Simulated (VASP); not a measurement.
Crystal: NaHg2.

```
CELL_PARAMETERS angstrom
5.09518 0.00000 0.00000
-2.54759 4.41255 0.00000
0.00000 0.00000 3.27291
ATOMIC_POSITIONS crystal
Hg 0.66667 0.33333 0.50000
Hg 0.33333 0.66667 0.50000
Na 0.00000 0.00000 0.00000
```

The cell isn't the ideal one: volume scaled by 1.04.

```yaml
Program: VASP 6.6.1
Task: relaxation of cell and atoms
Functional: PBEsol
Potentials_or_basis: VASP PAW PBE potentials, release 64 (Hg, Na_pv)
Cutoff: 600 eV
k_mesh: 6 × 6 × 8
Occupations: methfessel-paxton, width 0.2 eV
Spin: no spin polarisation
```

At the start: pressure -1.2 GPa; volume 24.53 Å³/atom.

Task: Where does the relaxation end?

Result: Over 4 steps the energy falls by 4.3 meV/atom and the volume is 23.42 Å³/atom (-4.5 %); space group P6/mmm (No. 191, to 0.05 Å).

Step by step:
```tsv
step	energy change (eV)	largest force (eV/Å)	pressure (GPa)	volume (Å³)
1	0.0000	0.0000	-1.21	73.58
2	-0.0121	0.0000	-0.05	70.60
3	-0.0129	0.0000	0.12	70.14
4	-0.0130	0.0000	0.04	70.27
```

Final structure:
```
Hg Na
1.0
     5.03885    0.00000    0.00000
    -2.51942    4.36377    0.00000
     0.00000    0.00000    3.19577
Hg Na
2 1
Direct
  0.66667 0.33333 0.50000
  0.33333 0.66667 0.50000
  0.00000 0.00000 0.00000
```

Caveat: the PAW data sets were made with another functional, which shifts forces and pressure a little.

Cost: the PBEsol cell relaxation behind this (3 atoms in its input) needed 2.7 min on one MPI rank of Intel Xeon 6975P-C (Granite Rapids). The host was shared with other jobs, which can slow a run.
